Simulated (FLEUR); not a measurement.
A run of FLEUR MaX-R8.1 (later development tree) is set up as follows.

Contents of inp.xml:

```xml
<?xml version="1.0" encoding="UTF-8" standalone="no"?>
<fleurInput fleurInputVersion="0.39">
   <comment>
      LiO                                                                                                 
   </comment>
   <calculationSetup>
      <cutoffs Kmax="5.0" Gmax="25.0" GmaxXC="25.0" numbands="0"/>
      <scfLoop itmax="60" minDistance="0.00001" maxIterBroyd="15" imix="Anderson" alpha="0.05" precondParam="0.0" spinf="2.0" sdNocoIR="T"/>
      <coreElectrons ctail="T" frcor="F" kcrel="0" coretail_lmax="0"/>
      <xcFunctional name="pbe" relativisticCorrections="F"/>
      <magnetism jspins="1"/>
      <soc l_soc="F" theta="0.0" phi="0.0" spav="F"/>
      <expertModes spex="0" secvar="F"/>
      <geometryOptimization l_f="F" forcealpha="1.0" forcemix="BFGS" epsdisp="0.00001" epsforce="0.00001"/>
      <ldaU l_linMix="F" mixParam="0.05" spinf="1.0"/>
   </calculationSetup>
   <cell>
      <bzIntegration valenceElectrons="9.0" mode="hist" fermiSmearingEnergy="0.00183747">
         <kPointListSelection listName="default-1"/>
         <!-- k-points included here -->
         <xi:include xmlns:xi="http://www.w3.org/2001/XInclude" href="kpts.xml"> </xi:include>
      </bzIntegration>
      <!-- symmetry operations included here -->
      <xi:include xmlns:xi="http://www.w3.org/2001/XInclude" href="sym.xml"> </xi:include>
      <bulkLattice scale="1.0">
         <bravaisMatrix>
            <row-1>    4.7963535610958763     0.0000000000000000     0.0000000000000000</row-1>
            <row-2>    0.0000000000000000     4.7963535610958763     0.0000000000000000</row-2>
            <row-3>    0.0000000000000000     0.0000000000000000     4.7963535610958763</row-3>
         </bravaisMatrix>
      </bulkLattice>
   </cell>
   <atomSpecies>
      <species name="Oxygen (O)" element="O" atomicNumber="8">
         <mtSphere radius="1.9" gridPoints="635" logIncrement="0.017"/>
         <atomicCutoffs lmax="10" lnonsphr="8"/>
         <electronConfig flipSpins="F">
            <coreConfig>(1s1/2)</coreConfig>
            <valenceConfig>(2s1/2) (2p1/2) (2p3/2)</valenceConfig>
            <stateOccupation state="(2p1/2)" spinUp="0.666667" spinDown="0.666667"/>
            <stateOccupation state="(2p3/2)" spinUp="1.333333" spinDown="1.333333"/>
         </electronConfig>
         <energyParameters s="2" p="2" d="3" f="4"/>
         <lo type="SCLO" l="0" n="2" eDeriv="2"/>
         <lo type="SCLO" l="1" n="2" eDeriv="2"/>
         <lo type="SCLO" l="2" n="3" eDeriv="2"/>
      </species>
      <species name="Lithium (Li)" element="Li" atomicNumber="3">
         <mtSphere radius="1.9" gridPoints="635" logIncrement="0.015"/>
         <atomicCutoffs lmax="10" lnonsphr="8"/>
         <electronConfig flipSpins="F">
            <coreConfig></coreConfig>
            <valenceConfig>(1s1/2) (2s1/2)</valenceConfig>
            <stateOccupation state="(2s1/2)" spinUp="0.500000" spinDown="0.500000"/>
         </electronConfig>
         <energyParameters s="2" p="2" d="3" f="4"/>
         <lo type="SCLO" l="0" n="1" eDeriv="0"/>
         <lo type="SCLO" l="1" n="2" eDeriv="2"/>
         <lo type="SCLO" l="2" n="3" eDeriv="2"/>
      </species>
   </atomSpecies>
   <atomGroups>
      <atomGroup species="Oxygen (O)">
         <relPos label="                   1">.0000000000 .0000000000 .0000000000</relPos>
         <force calculate="T" relaxXYZ="TTT"/>
      </atomGroup>
      <atomGroup species="Lithium (Li)">
         <relPos label="                   2">1.000/2.000 1.000/2.000 1.000/2.000</relPos>
         <force calculate="T" relaxXYZ="TTT"/>
      </atomGroup>
   </atomGroups>
   <output dos="F" band="F" slice="F">
      <checks vchk="F" cdinf="F"/>
      <bandDOS minEnergy="-.5*Htr" maxEnergy="0.5*Htr" sigma="0.015" storeEVData="T"/>
      <vacuumDOS vacdos="F" integ="F" star="F" nstars="0" locx1="0.0" locy1="0.0" locx2="0.0" locy2="0.0" nstm="0" tworkf="0.0"/>
      <unfoldingBand unfoldBand="F" supercellX="1" supercellY="1" supercellZ="1"/>
      <plotting iplot="0" polar="F">
         <plot TwoD="T" vec1="  1.0  0.0  0.0" vec2="  0.0  1.0  0.0" vec3="  0.0  0.0  1.0" zero="  0.0  0.0  0.0" file="plot"/>
      </plotting>
      <chargeDensitySlicing numkpt="0" minEigenval="0.0" maxEigenval="0.0" nnne="0" pallst="F"/>
      <specialOutput eonly="F"/>
      <moessbauerParams electricFieldGradient="T" isomerShift="T" coreHyperfine="T" valenceHyperfine="T"/>
      <magneticCircularDichroism mcd="F" energyLo="-10.0" energyUp="0.0"/>
   </output>
  <!-- We include the file relax.xml here to enable relaxations (see documentation) -->
  <xi:include xmlns:xi="http://www.w3.org/2001/XInclude" href="relax.xml"> <xi:fallback/> </xi:include>
</fleurInput>
```

crystal.txt

```
LiO
&input cartesian=F /
2.5381210000  0.0000000000  0.0000000000
0.0000000000  2.5381210000  0.0000000000
0.0000000000  0.0000000000  2.5381210000
1.8897261246
1.0 1.0 1.0

2
8 0.0000000000  0.0000000000  0.0000000000
3 0.5000000000  0.5000000000  0.5000000000

&kpt div1=10 div2=10 div3=10 gamma=T /
```

Potentials or basis: all-electron, FLAPW.

Launch:

```console
$ inpgen -f crystal.txt -profile precise
$ # inp.xml edited to the form shown
$ fleur_MPI
```

Estimate the band gap on the k mesh.

none (metal or under the smearing width).

Core levels (eV from the Fermi level):
```
atom        levels
 1 O  1s1/2 -505.2
```

Caveat: an odd number of electrons without spin polarisation forces a metal; a magnetic or distorted state may lie lower.

Run time: the PBE single point behind this (2 atoms in its input) took 26 s (wall time) on one thread of Arm Neoverse V1. The command was `inpgen -f crystal.txt -profile precise; fleur_MPI`. The host was shared with other jobs, which can slow a run.
